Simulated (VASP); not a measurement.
A run of VASP 6.6.1:

Contents of INCAR:

```
SYSTEM = BaThO3
  PREC = Accurate
  ENCUT = 520
  EDIFF = 1E-6
  ISMEAR = 0
  SIGMA = 0.01
  LREAL = .False.
  LASPH = .True.
  NELM = 60
  ALGO = Normal
  ISIF = 2
  LWAVE = .False.
  LCHARG = .False.
  NBANDS = 28
```

KPOINTS

```
regular mesh
0
Gamma
  6 6 6
  0 0 0
```

The input POSCAR:

```
BaThO3
1.0
    4.4800000000      0.0000000000      0.0000000000
    0.0000000000      4.4800000000      0.0000000000
    0.0000000000      0.0000000000      4.4800000000
Th Ba O
1 1 3
Direct
    0.5000000000      0.5000000000      0.5000000000
    0.0000000000      0.0000000000      0.0000000000
    0.5000000000      0.0000000000      0.5000000000
    0.0000000000      0.5000000000      0.5000000000
    0.5000000000      0.5000000000      0.0000000000
```

Potentials or basis: VASP PAW LDA potentials, release 64 (Th, Ba_sv, O).

The run is started by

```console
$ cat potpaw_LDA.64/Th/POTCAR potpaw_LDA.64/Ba_sv/POTCAR potpaw_LDA.64/O/POTCAR > POTCAR
$ mpirun -np 1 vasp_std > vasp.out
```

Hardware: 1 thread of Intel(R) Xeon(R) Platinum 8488C (Sapphire Rapids) (shared host).

Question: Estimate the wall time of this run.

Answer: Wall time 52 s on 1 thread of Intel(R) Xeon(R) Platinum 8488C (Sapphire Rapids) (shared host), peak memory 0.21 GiB. Counts: scf iterations 15, k points 20.
